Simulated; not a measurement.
**The bulk modulus of Sn7Ir3 from a series of volumes**

Reference cell: an entry of the Crystallography Open Database (COD) whose atoms were relaxed with PBE, the cell held.

```cif
data_Sn7Ir3
_symmetry_space_group_name_H-M 'Im-3m'
_symmetry_Int_Tables_number 229
_cell_length_a 9.3529
_cell_length_b 9.3529
_cell_length_c 9.3529
_cell_angle_alpha 90.000
_cell_angle_beta 90.000
_cell_angle_gamma 90.000
loop_
_atom_site_label
_atom_site_type_symbol
_atom_site_symmetry_multiplicity
_atom_site_Wyckoff_symbol
_atom_site_fract_x
_atom_site_fract_y
_atom_site_fract_z
Sn1 Sn 12 d 0.2500 0.0000 0.5000
Sn7 Sn 16 f 0.1651 0.1651 0.1651
Ir Ir 12 e 0.3425 0.0000 0.0000
```

One atom of each set is listed; the run and its k-mesh use a cell of 20 atoms with edges of 8.10, 8.10, 8.10 Å.

Computed with an electronic-structure code: DFT, PBE, plane waves and PAW, scalar-relativistic, 420 eV cutoff, Γ-centred 5×5×5 k-points, Fermi–Dirac smearing 0.05 eV.

The cell is scaled uniformly, and the ions relax again at each size.

```
V/V₀  pressure (GPa)
0.98             9.8
0.99             8.2
1.00               ?
1.01             5.2
1.02             3.9
```

**Question.** Estimate the row at V/V₀ = 1.00, the equilibrium volume and the bulk modulus.

**Answer.** pressure (GPa): 6.6. Worked: a parabola in ln(V/V₀) through the other 4 rows gives 6.6 GPa there. It crosses zero pressure at V/V₀ = 1.053, the equilibrium volume of this functional, where the bulk modulus is B = −dP/d ln V = 110 GPa.

Timing: 5 timed runs behind this (inputs of 20 atoms) took 30 to 45 s of wall time each (median 40 s), on 4 threads of Arm Neoverse V1. Launch command: `dft run input.yaml --threads 4 --pin off --max-ram 8192MiB --backend cpu --events-out ev --progress --plain --runs-dir out`. The hosts were shared with other jobs. The program was a development build.
